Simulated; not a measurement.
# TiC: a listed cell, distorted in several ways

A set of self-consistent runs on TiC under moves of single atoms, further strains and shifts, other functionals, to map its energy surface near the listed cell.

Method: DFT PBEsol, scalar-relativistic, plane waves, PAW.

3 further runs of the same task are left out: 2 that didn't finish, 1 set aside as unsound or not needed.

### 1 The starting structure

Symmetry: Fm-3m, No. 225, cubic system. The conventional cell has a = 4.328 Å, b = 4.328 Å, c = 4.328 Å, α = 90.00°, β = 90.00°, γ = 90.00°. Ti (site symmetry m-3m) has 6 C at 2.16 Å as nearest neighbours. C (site symmetry m-3m) has 6 Ti at 2.16 Å as nearest neighbours.

Coordinates:

```xyz
2
Lattice="0.0000 2.1640 2.1640 2.1640 0.0000 2.1640 2.1640 2.1640 0.0000" Properties=species:S:1:pos:R:3 pbc="T T T"
Ti    0.0000    0.0000    0.0000
C     2.1640    2.1640    2.1640
```

The structure comes from the Crystallography Open Database.

### 2 Functional and cell changed: LDA

What differs from the listed cell: strain xx, yy, zz, yz, xz, xy = -2.9, -2.9, -2.9, +0.0, +0.0, +0.0 %.

Contents of input.yaml:

```yaml
crystal:
  lattice:
    - [0.0, 2.10193648, 2.10193648]
    - [2.10193648, 0.0, 2.10193648]
    - [2.10193648, 2.10193648, 0.0]
  atoms:
    - { symbol: Ti, position: [0.0, 0.0, 0.0] }
    - { symbol: C, position: [0.5, 0.5, 0.5] }
basis:
  ecutwfc: 420
kpoints:
  mp_grid: { grid: [16, 16, 16] }
hamiltonian:
  xc: lda
scf:
  occupations: { method: gaussian, width: 0.1 }
output:
  forces: true
  stress: true
  eigenvalues: true
```

Command:

```bash
$ dft run input.yaml --threads 1 --pin off --max-ram 1331MiB --backend cpu --events-out ev --progress --plain --runs-dir out
```

What it wrote (excerpt; [...] marks lines left out):

```text
Warning: RAYON_NUM_THREADS=1 ignored (pool sized by the plan → 1); use --threads N
[...]
Pseudopotentials: kind: paw
Pseudopotential: Ti, paw, valence charge 12, recommended cutoff 420 eV (normal), Ti.paw
Pseudopotential: C, paw, valence charge 4, recommended cutoff 420 eV (normal), C.paw
Functional definition: SPW92
[...]
Crystal: 2 atoms, lattice volume = 18.573 Å³
Basis set: ecut = 420 eV, 339 PW (Γ)
Bands: 12, of which v1, the nominal top of the filled ones, is band 8 counted from 1 (7 counted from 0)
Symmetry: 48 space group operations
Space group: Fm-3m (ITA 225), of the structure as read, at distance tolerance 2.6e-5 Å
k-points: 145 of 4096
[...]
SCF iter   1: F=—  HF=-2695.153343 eV  |F-HF|=—  |Δ(HF+E_count)|=         —  Δρ=1.04e-2  dr2=2.28e-2  ethr=1.77e-3  ⟨swp⟩=4.4  Hψ=8796  notcnv=0
[...]
SCF iter   6: F=-2695.148405 eV  HF=-2695.148405 eV  |F-HF|=1.82e-12  |Δ(HF+E_count)|=   1.48e-9  Δρ=6.42e-7  dr2=2.23e-11  ethr=6.03e-11  ⟨swp⟩=2.0  Hψ=5155  notcnv=0
[...]
SCF converged after 6 iterations
Free energy (F): -2695.148405 eV
[...]
E sigma→0 (E₀):  -2695.147557 eV
Entropy (-TS):   -0.001695 eV (-0.847 meV/atom)
Fermi energy:    15.955441 eV
[...]
--- Forces (eV/Å), atoms counted from 1 ---
  atom   1  Ti    -0.00000000     0.00000000     0.00000000
  atom   2  C      0.00000000     0.00000000     0.00000000
[...]
--- Stress (GPa, compression-positive) ---
       12.328718       0.000000       0.000000
        0.000000      12.328718      -0.000000
       -0.000000       0.000000      12.328718
  P = ⅓ Tr σ = 12.3287 GPa (123.287 kbar)
--- Band table (eV; the first three rows and the last of 145) ---
  k-point 0: bands = ["-39.7411", "-16.0217", "-16.0217", "-16.0217", "3.3433", "16.6327", "16.6327", "16.6327", "17.7723", "17.7723", "17.7723", "17.8878"]
[...]
```

Run time: 4.7 s. Hardware: 1 thread of an x86-64 CPU, shared host; peak memory 0.34 GiB.

### 3 One atom moved

What differs from the listed cell: atom 1 (Ti) moved by 0.04 Å.

Contents of input.yaml:

```yaml
crystal:
  lattice:
    - [0.0, 2.164, 2.164]
    - [2.164, 0.0, 2.164]
    - [2.164, 2.164, 0.0]
  atoms:
    - { symbol: Ti, position: [0.0103974122, 0.0103974122, -0.0103974122] }
    - { symbol: C, position: [0.5, 0.5, 0.5] }
basis:
  ecutwfc: 420
kpoints:
  mp_grid: { grid: [14, 14, 14] }
hamiltonian:
  xc: pbesol
scf:
  occupations: { method: gaussian, width: 0.1 }
output:
  forces: true
  stress: true
  eigenvalues: true
```

Command:

```bash
$ dft run input.yaml --threads 1 --pin off --max-ram 1331MiB --backend cpu --events-out ev --progress --plain --runs-dir out
```

What it wrote (excerpt; [...] marks lines left out):

```text
Warning: RAYON_NUM_THREADS=1 ignored (pool sized by the plan → 1); use --threads N
[...]
[... 3 set-up lines as earlier in the session ...]
Functional definition: PBEsol
[...]
Crystal: 2 atoms, lattice volume = 20.268 Å³
Basis set: ecut = 420 eV, 411 PW (Γ), exchange–correlation on 48×48×48 points (8 copies of the dense FFT grid, shifted against one another)
Bands: 12, of which v1, the nominal top of the filled ones, is band 8 counted from 1 (7 counted from 0)
Symmetry: 8 space group operations
Space group: I4mm (ITA 107), of the structure as read, at distance tolerance 2.7e-5 Å
k-points: 244 of 2744 (time reversal used)
[...]
SCF iter   1: F=—  HF=-2722.406824 eV  |F-HF|=—  |Δ(HF+E_count)|=         —  Δρ=1.04e-2  dr2=2.50e-2  ethr=1.77e-3  ⟨swp⟩=4.3  Hψ=14566  notcnv=0
[...]
SCF iter   6: F=-2722.400698 eV  HF=-2722.400698 eV  |F-HF|=4.93e-10  |Δ(HF+E_count)|=   4.95e-9  Δρ=2.03e-6  dr2=5.79e-10  ethr=1.06e-10  ⟨swp⟩=2.0  Hψ=9804  notcnv=0
[...]
SCF converged after 6 iterations
Free energy (F): -2722.400698 eV
[...]
E sigma→0 (E₀):  -2722.399901 eV
Entropy (-TS):   -0.001593 eV (-0.796 meV/atom)
Fermi energy:    14.618503 eV
[...]
--- Forces (eV/Å), atoms counted from 1 ---
  atom   1  Ti     0.00000000    -0.00000000    -0.42221066
  atom   2  C      0.00000000     0.00000000     0.42222308
[...]
--- Stress (GPa, compression-positive) ---
       -6.105657       0.000000       0.000000
        0.000000      -6.105657       0.000000
        0.000000       0.000000      -5.581050
  P = ⅓ Tr σ = -5.9308 GPa (-59.308 kbar)
--- Band table (eV; the first three rows and the last of 244) ---
  k-point 0: bands = ["-41.6592", "-17.7963", "-17.7963", "-17.7950", "2.2376", "15.2236", "15.2236", "15.2929", "15.9578", "16.3676", "16.4013", "16.4013"]
[...]
```

It took 12 s on 1 thread of an x86-64 CPU, shared host; peak memory 0.39 GiB.

Sizes of the forces (eV/Å): Ti1 0.42, C2 0.42.

### 4 A distortion of lower symmetry

The change: strain xx, yy, zz, yz, xz, xy = -3.1, +1.5, -6.0, +3.6, +0.0, +0.0 %; atoms moved by 0.10 Å root mean square, at most 0.10 Å.

Contents of input.yaml:

```yaml
crystal:
  lattice:
    - [0.0, 2.27332528, 2.11182596]
    - [2.0977816, 0.07734136, 2.0344846]
    - [2.0977816, 2.19598392, 0.07734136]
  atoms:
    - { symbol: Ti, position: [0.0231053604, -0.0231053604, -0.0231053604] }
    - { symbol: C, position: [0.4768946396, 0.5231053604, 0.5231053604] }
basis:
  ecutwfc: 420
kpoints:
  mp_grid: { grid: [16, 16, 16] }
hamiltonian:
  xc: pbesol
scf:
  occupations: { method: gaussian, width: 0.1 }
output:
  forces: true
  stress: true
  eigenvalues: true
```

Command:

```bash
$ dft run input.yaml --threads 1 --pin off --max-ram 1331MiB --backend cpu --events-out ev --progress --plain --runs-dir out
```

What it wrote (excerpt; [...] marks lines left out):

```text
Warning: RAYON_NUM_THREADS=1 ignored (pool sized by the plan → 1); use --threads N
[...]
[... 4 set-up lines as earlier in the session ...]
[...]
Crystal: 2 atoms, lattice volume = 18.719 Å³
Basis set: ecut = 420 eV, 357 PW (Γ), exchange–correlation on 48×40×48 points (8 copies of the dense FFT grid, shifted against one another)
Bands: 12, of which v1, the nominal top of the filled ones, is band 8 counted from 1 (7 counted from 0)
Symmetry: 2 space group operations
Space group: C2 (ITA 5), of the structure as read, at distance tolerance 2.7e-5 Å
k-points: 1098 of 4096 (time reversal used)
[...]
SCF iter   1: F=—  HF=-2721.975155 eV  |F-HF|=—  |Δ(HF+E_count)|=         —  Δρ=1.13e-2  dr2=2.51e-2  ethr=1.77e-3  ⟨swp⟩=4.4  Hψ=66116  notcnv=0
[...]
SCF iter   6: F=-2721.968532 eV  HF=-2721.968532 eV  |F-HF|=4.94e-10  |Δ(HF+E_count)|=   4.38e-9  Δρ=2.16e-6  dr2=6.71e-10  ethr=1.46e-10  ⟨swp⟩=2.0  Hψ=42958  notcnv=0
[...]
SCF converged after 6 iterations
Free energy (F): -2721.968532 eV
[...]
E sigma→0 (E₀):  -2721.967879 eV
Entropy (-TS):   -0.001305 eV (-0.653 meV/atom)
Fermi energy:    16.162630 eV
[...]
--- Forces (eV/Å), atoms counted from 1 ---
  atom   1  Ti     2.68675313     0.00000000    -0.00000000
  atom   2  C     -2.68672851    -0.00000000     0.00000000
[...]
--- Stress (GPa, compression-positive) ---
       37.097778       0.000000      -0.000000
        0.000000      -1.333204     -13.374061
       -0.000000     -13.374060      38.933263
  P = ⅓ Tr σ = 24.8993 GPa (248.993 kbar)
--- Band table (eV; the first three rows and the last of 1098) ---
  k-point 0: bands = ["-39.9838", "-16.1340", "-16.0853", "-16.0306", "3.3366", "15.3669", "16.1722", "16.3707", "16.7801", "17.8550", "18.5243", "19.1964"]
[...]
```

It took 49 s on 1 thread of an x86-64 CPU, shared host; peak memory 0.64 GiB.

Sizes of the forces (eV/Å): Ti1 2.69, C2 2.69.

### 5 A change within a subgroup

What differs from the listed cell: strain xx, yy, zz, yz, xz, xy = -3.4, -3.4, -3.4, +2.0, -2.0, +2.0 %.

Contents of input.yaml:

```yaml
crystal:
  lattice:
    - [0.0, 2.13452632, 2.13452632]
    - [2.04796632, 0.08656, 2.04796632]
    - [2.13452632, 2.13452632, 0.0]
  atoms:
    - { symbol: Ti, position: [0.0, 0.0, 0.0] }
    - { symbol: C, position: [0.5, 0.5, 0.5] }
basis:
  ecutwfc: 420
kpoints:
  mp_grid: { grid: [15, 16, 15] }
hamiltonian:
  xc: pbesol
scf:
  occupations: { method: gaussian, width: 0.1 }
output:
  forces: true
  stress: true
  eigenvalues: true
```

Command:

```bash
$ dft run input.yaml --threads 1 --pin off --max-ram 1331MiB --backend cpu --events-out ev --progress --plain --runs-dir out
```

What it wrote (excerpt; [...] marks lines left out):

```text
Warning: crystal.symmetry: narrowed to the stabiliser of the k-point mesh — unitary ops 12 → 4; excluded 8 operations that carry a point of the 15×16×15 mesh (shift [0, 0, 0]) off the mesh (the run samples exactly the mesh kpoints.mp_grid names, as under crystal.symmetry.detect: false, [...]
Warning: RAYON_NUM_THREADS=1 ignored (pool sized by the plan → 1); use --threads N
[...]
[... 4 set-up lines as earlier in the session ...]
[...]
Crystal: 2 atoms, lattice volume = 18.268 Å³
Basis set: ecut = 420 eV, 337 PW (Γ), exchange–correlation on 48×40×48 points (8 copies of the dense FFT grid, shifted against one another)
Bands: 12, of which v1, the nominal top of the filled ones, is band 8 counted from 1 (7 counted from 0)
Symmetry: 4 space group operations
k-points: 968 of 3600
[...]
SCF iter   1: F=—  HF=-2722.262610 eV  |F-HF|=—  |Δ(HF+E_count)|=         —  Δρ=1.12e-2  dr2=2.47e-2  ethr=1.77e-3  ⟨swp⟩=4.4  Hψ=58398  notcnv=0
[...]
SCF iter   6: F=-2722.256366 eV  HF=-2722.256366 eV  |F-HF|=1.36e-11  |Δ(HF+E_count)|=  4.27e-10  Δρ=6.27e-7  dr2=3.26e-11  ethr=2.29e-11  ⟨swp⟩=1.9  Hψ=35091  notcnv=0
[...]
SCF converged after 6 iterations
Free energy (F): -2722.256366 eV
[...]
E sigma→0 (E₀):  -2722.255637 eV
Entropy (-TS):   -0.001459 eV (-0.730 meV/atom)
Fermi energy:    16.537607 eV
[...]
--- Forces (eV/Å), atoms counted from 1 ---
  atom   1  Ti    -0.00000000    -0.00000000     0.00000000
  atom   2  C      0.00000000     0.00000000     0.00000000
[...]
--- Stress (GPa, compression-positive) ---
       25.001653      -7.200564       7.202186
       -7.200564      24.848026      -7.200564
        7.202186      -7.200564      25.001653
  P = ⅓ Tr σ = 24.9504 GPa (249.504 kbar)
--- Band table (eV; the first three rows and the last of 968) ---
  k-point 0: bands = ["-39.4910", "-15.5833", "-15.5829", "-15.5109", "3.6254", "16.9216", "16.9216", "17.6534", "18.1663", "18.1665", "18.5008", "18.5011"]
[...]
```

Run time: 29 s. Hardware: 1 thread of an x86-64 CPU, shared host; peak memory 0.53 GiB.

### 6 One atom moved

The change: atom 1 (Ti) moved by 0.15 Å.

Contents of input.yaml:

```yaml
crystal:
  lattice:
    - [0.0, 2.164, 2.164]
    - [2.164, 0.0, 2.164]
    - [2.164, 2.164, 0.0]
  atoms:
    - { symbol: Ti, position: [0.0346580407, -0.0346580407, 0.0346580407] }
    - { symbol: C, position: [0.5, 0.5, 0.5] }
basis:
  ecutwfc: 420
kpoints:
  mp_grid: { grid: [14, 14, 14] }
hamiltonian:
  xc: pbesol
scf:
  occupations: { method: gaussian, width: 0.1 }
output:
  forces: true
  stress: true
  eigenvalues: true
```

Command:

```bash
$ dft run input.yaml --threads 1 --pin off --max-ram 1331MiB --backend cpu --events-out ev --progress --plain --runs-dir out
```

What it wrote (excerpt; [...] marks lines left out):

```text
Warning: RAYON_NUM_THREADS=1 ignored (pool sized by the plan → 1); use --threads N
[...]
[... 4 set-up lines as earlier in the session ...]
[...]
Crystal: 2 atoms, lattice volume = 20.268 Å³
Basis set: ecut = 420 eV, 411 PW (Γ), exchange–correlation on 48×48×48 points (8 copies of the dense FFT grid, shifted against one another)
Bands: 12, of which v1, the nominal top of the filled ones, is band 8 counted from 1 (7 counted from 0)
[... 2 set-up lines as earlier in the session ...]
k-points: 244 of 2744 (time reversal used)
[...]
SCF iter   1: F=—  HF=-2722.313734 eV  |F-HF|=—  |Δ(HF+E_count)|=         —  Δρ=1.04e-2  dr2=2.46e-2  ethr=1.77e-3  ⟨swp⟩=4.4  Hψ=14585  notcnv=0
[...]
SCF iter   6: F=-2722.307449 eV  HF=-2722.307449 eV  |F-HF|=5.58e-10  |Δ(HF+E_count)|=   1.27e-8  Δρ=2.30e-6  dr2=6.72e-10  ethr=1.93e-10  ⟨swp⟩=2.1  Hψ=10084  notcnv=0
[...]
SCF converged after 6 iterations
Free energy (F): -2722.307449 eV
[...]
E sigma→0 (E₀):  -2722.306946 eV
Entropy (-TS):   -0.001006 eV (-0.503 meV/atom)
Fermi energy:    14.669734 eV
[...]
--- Forces (eV/Å), atoms counted from 1 ---
  atom   1  Ti     0.00000000    -1.38470521     0.00000000
  atom   2  C     -0.00000000     1.38472229     0.00000000
[...]
--- Stress (GPa, compression-positive) ---
       -5.599809       0.000000       0.000000
        0.000000       0.869333       0.000000
        0.000000       0.000000      -5.599809
  P = ⅓ Tr σ = -3.4434 GPa (-34.434 kbar)
--- Band table (eV; the first three rows and the last of 244) ---
  k-point 0: bands = ["-41.6526", "-17.7951", "-17.7951", "-17.7908", "2.2599", "14.7660", "14.7660", "15.1217", "15.2957", "16.3730", "16.9233", "16.9233"]
[...]
```

Run time: 11 s. Hardware: 1 thread of an x86-64 CPU, shared host; peak memory 0.39 GiB.

### 7 Changed: hubbard.sites [{species: Ti, l: d, u_eff: 1.0}], hubbard.double_counting fll

input.yaml, as its differences from that of step 6:

```diff
@@ -14,2 +14,3 @@
   xc: pbesol
+  hubbard: { sites: [{ species: Ti, l: d, u_eff: 1.0 }], double_counting: fll }
 scf:
@@ -18,3 +19,3 @@
   forces: true
+  eigenvalues: true
   stress: true
-  eigenvalues: true
```

Command:

```bash
$ dft run input.yaml --threads 1 --pin off --max-ram 1331MiB --backend cpu --events-out ev --progress --plain --runs-dir out
```

What it wrote (excerpt; [...] marks lines left out):

```text
Warning: RAYON_NUM_THREADS=1 ignored (pool sized by the plan → 1); use --threads N
Ti: projections on atomic orbitals take those of the free atom [Ne] 3s2 3p6 3d2 4s2, of charge +0.00 (hamiltonian.pseudopotentials.projection_atoms); the dataset's partial waves leave at most 4.1e-7 of an orbital's norm unspanned inside its sphere
C: projections on atomic orbitals take those of the free atom [He] 2s2 2p2, of charge +0.00 (hamiltonian.pseudopotentials.projection_atoms); the dataset's partial waves leave at most 3.7e-9 of an orbital's norm unspanned inside its sphere
[...]
[... 4 set-up lines as earlier in the session ...]
[...]
Crystal: 2 atoms, lattice volume = 20.268 Å³
[...]
SCF iter   7: F=-2721.328190 eV  HF=-2721.328190 eV  |F-HF|=1.09e-9  |Δ(HF+E_count)|=   1.14e-7  Δρ=1.01e-5  dr2=8.53e-9  ethr=6.25e-10  ⟨swp⟩=5.6  Hψ=13137  notcnv=0
[...]
SCF converged after 7 iterations
Free energy (F): -2721.328190 eV
[...]
E sigma→0 (E₀):  -2721.327702 eV
Entropy (-TS):   -0.000976 eV (-0.488 meV/atom)
Fermi energy:    14.804285 eV
[...]
--- Forces (eV/Å), atoms counted from 1 ---
  atom   1  Ti     0.00000000    -1.38543239     0.00000000
  atom   2  C     -0.00000000     1.38545139     0.00000000
[...]
--- Stress (GPa, compression-positive) ---
       -4.138800       0.000000       0.000000
        0.000000       2.351120       0.000000
        0.000000       0.000000      -4.138800
  P = ⅓ Tr σ = -1.9755 GPa (-19.755 kbar)
--- Band table (eV; the first three rows and the last of 244) ---
  k-point 0: bands = ["-41.7745", "-17.9105", "-17.9105", "-17.9049", "2.3045", "14.9392", "14.9392", "15.1879", "15.5102", "16.4318", "17.0364", "17.0364"]
[...]
Occupation matrices written to <dir>
```

Wall time 21 s (1 thread of an x86-64 CPU, shared host); peak memory 0.41 GiB.

| run | ending | energy change | pressure (GPa) | gap (eV) | force (eV/Å) | cycles | time |
| --- | --- | --- | --- | --- | --- | --- | --- |
| step 6 | converged | 0 | -3.4 | 0.00 | 1.38 | 6 | 11 s |
| variant | converged | +489.6 meV/atom (U changed: no physical gain or loss) | -2.0 | 0.00 | 1.39 | 7 | 21 s |

Changing the Hubbard U moves the energy by +489.6 meV/atom, and the pressure goes from -3.4 to -2.0 GPa. The U term adds an energy of its own, so the shift says nothing about which run is better. Cost: 7 SCF cycles against 6, 21 s against 11 s.

### 8 Summary of results

```
step                              case  energy (meV/atom)  pressure (GPa)  largest force (eV/Å)  gap on the mesh (eV)
   2  functional and cell changed: LDA                n/a            12.3                  0.00                  0.00
   3                    one atom moved               +0.0            -5.9                  0.42                  0.00
   4    a distortion of lower symmetry            +216.0*            24.9                  2.69                  0.00
   5        a change within a subgroup             +72.1*            25.0                  0.00                  0.00
   6                    one atom moved              +46.5            -3.4                  1.38                  0.00
```

Energies are counted from step 3, with the smearing taken to zero; a star marks another k mesh, which can shift energies by itself, so starred rows don't rank against the others. Other atoms or functionals have another zero of energy (n/a). A gap of 0.00 means none on the mesh at this level.

What this shows: Among the distorted cells of the listed formula and level the largest force, 2.69 eV/Å, comes in step 4, shared by 2 atoms. The pressure is 25.0 GPa in the smallest cell and -5.9 GPa in the largest; between them shape and moved atoms count too. The distorted cells of the listed formula and level show no gap on the mesh.
